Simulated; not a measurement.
Space group R-3:H (No. 148). a = 12.513 Å, b = 12.513 Å, c = 7.125 Å, α = 90.00°, β = 90.00°, γ = 120.00°
```csv
atom,site,symmetry,x,y,z
Si,18f,1,0.5845,0.6851,0.6309
O,18f,1,0.9621,0.6068,0.5731
O,18f,1,0.7727,0.8674,0.0634
```

Equation of state of this SiO₂ structure (not necessarily the ground state), with shape and atoms relaxed at each volume where symmetry leaves them free. Computed with DFT r2SCAN, scalar-relativistic, plane waves, PAW.

Plane waves to 500 eV, a k mesh through Γ of 6×6×6 on the computed 18-atom cell and Gaussian smearing (0.02 eV); no spin polarisation.

```
V (Å³/atom) E − E(largest V) (meV/atom) P (GPa) gap on mesh (eV)
     15.744                         2.67     0.95              6.61
     16.281                        -0.07     0.68              6.56
     16.818                        -1.94     0.44              6.52
     17.355                        -3.01     0.21              6.48
     17.891                        -3.35     0.00              6.44
     18.428                        -3.02    -0.19              6.41
     18.965                        -2.08    -0.35              6.38
     19.681                         0.00    -0.56              6.29
```

Task: Fit a third-order Birch–Murnaghan equation to E(V).

Result: V0 = 17.89 Å³/atom, B0 = 7 GPa, B0' = 2.1.

The gaps are read on the mesh, which can miss the band edges, so they can be too wide.

This form isn't the usual stable structure of the compound.

Wall-clock times with 18 atoms in the input, where recorded: r2SCAN fixed-volume relaxation (4 runs), 83 s to 1.7 min each; r2SCAN cell relaxation, 1.8 min. They ran on 4 threads of Intel Xeon 6975P-C (Granite Rapids). Launch command: `dft run input.yaml --threads 4 --pin off --max-ram 10240MiB --backend cpu --events-out ev --progress --plain --runs-dir out`. This isn't a like-for-like benchmark. The hosts were shared with other jobs. The program was a development build.
